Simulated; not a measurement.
Wanted: the native input for a run.

- Task: relaxation of cell and atoms
- Functional: PBEsol
- Dispersion: D3(BJ)-ATM
- Potentials or basis: built-in PAW
- Cutoff: 420 eV (not typed: the program's choice for these potentials)
- k mesh: 10 × 10 × 10
- Occupations: fermi-dirac, width 0.05 eV
- Spin: no spin polarisation

CuF2:

```
CELL_PARAMETERS angstrom
-1.86640 1.86640 5.96693
1.86640 -1.86640 5.96693
1.86640 1.86640 -5.96693
ATOMIC_POSITIONS crystal
Cu 0.00000 0.00000 0.00000
F 0.00000 0.50000 0.50000
F 0.50000 0.00000 0.50000
```

The cell comes from a database or a generator and needn't be the stable form of this composition.

These files were run (other wordings do the same):

input.yaml

```yaml
crystal:
  lattice:
    - [-1.866399, 1.866399, 5.966931]
    - [1.866399, -1.866399, 5.966931]
    - [1.866399, 1.866399, -5.966931]
  atoms:
    - { symbol: Cu, position: [0.0, 0.0, 0.0] }
    - { symbol: F, position: [0.0, 0.5, 0.5] }
    - { symbol: F, position: [0.5, 0.0, 0.5] }
hamiltonian:
  xc: pbesol
  pseudopotentials: { kind: paw }
  dispersion: d3bjatm
kpoints:
  mp_grid: { grid: [10, 10, 10] }
scf:
  occupations: { method: fermi_dirac, width: 0.05 }
output:
  forces: true
  stress: true
  eigenvalues: true
relax:
  f_tol: 0.01
  max_steps: 40
  cell: { stress_tol: 0.05 }
```

Potentials or basis: built-in PAW.

Launch:

```sh
$ dft run input.yaml --threads 2 --pin off --max-ram 5632MiB --backend cpu --events-out ev --progress --plain --runs-dir out
```

It gave:

| Item | Value |
| --- | --- |
| Relaxed volume | 13.05 Å³/atom |
| Relaxed cell | a = 3.876 Å, b = 3.876 Å, c = 3.876 Å, α = 123.01°, β = 123.01°, γ = 84.87° |
| Space group after relaxing (to 0.05 Å) | I4/mmm (No. 139) |
| Energy gained by relaxing | 71.7 meV/atom |
| Ionic steps | 23 |
| Pressure after relaxing | 0.0 GPa |
| Band gap on the k mesh | none (metal or under the smearing width) |

Caveat: the volume moved by over 15 %; the plane-wave basis is chosen anew once the cell has moved, so the energies of steps on either side of that aren't comparable; the pressure holds a Pulay correction of +0.7 GPa for the finite cutoff; an odd number of electrons without spin polarisation forces a metal; a magnetic or distorted state may lie lower; the run has no spin polarisation; semilocal functionals often make such compounds metallic where correlation or magnetic order opens a gap, which also shifts bond lengths; pairwise dispersion overbinds metals, which lowers pressure and volume; the PAW data sets come from PBE, with cores solved anew for the run's functional, which leaves a small shift of forces and pressure.

Wall time 3.8 min on 2 threads of Intel(R) Xeon(R) Processor @ 2.50GHz (Skylake/Cascade Lake), with other jobs on the host, peak memory 0.48 GiB.
